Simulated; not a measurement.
The system is SnS.

```
Sn S
1.0
     2.07400   -5.74000    0.00000
     2.07400    5.74000    0.00000
     0.00000    0.00000    4.17700
Sn S
2 2
Direct
  0.12000 0.88000 0.75000
  0.88000 0.12000 0.25000
  0.34900 0.65100 0.75000
  0.65100 0.34900 0.25000
```

Measurements of this composition are mostly on another form, of space group No. 62.

Base run:

- Program: an electronic-structure code
- Functional: revPBE
- Potentials or basis: built-in PAW
- Cutoff: 420 eV (not typed: the program's choice for these potentials)
- k mesh: 7 × 7 × 7
- Occupations: fermi-dirac, width 0.05 eV
- Spin: no spin polarisation

Its results: band gap on the k mesh 0.88 eV, indirect (least direct gap 1.00 eV); pressure -0.1 GPa; largest force 0.406 eV/Å.

**Question.** The run is repeated on the same cell with these changes: functional from revPBE to PBE; k mesh from 7 × 7 × 7 to 5 × 5 × 5. What comes out?

**Answer.** Band gap on the k mesh 1.00 eV, indirect (least direct gap 1.31 eV); pressure -1.4 GPa; largest force 0.421 eV/Å.

Several settings changed at once, so the effect can't be laid on one alone.

Caveats: spin-orbit coupling is left out, which moves the levels of the heavy elements; the cell was measured hot, at 905 K; the k mesh misses the band edges, so the gap on the mesh is wider than the one along the path (some runs); the PAW data sets come from PBE, with cores solved anew for the run's functional, which leaves a small shift of forces and pressure (some runs); odd divisions of the mesh miss points on the zone boundary, where band edges often lie, so the gap on the mesh can be too wide (some runs).

Wall-clock times with 4 atoms in the input: PBE single point, 2.1 s; revPBE band structure, 12 s. They ran on 2 threads of Arm Neoverse V1. Launch command: `dft run input.yaml --threads 2 --pin off --max-ram 5120MiB --backend cpu --events-out ev --progress --plain --runs-dir out`. The times give a sense of scale, and aren't a controlled comparison. The hosts were shared with other jobs. The program was a development build.
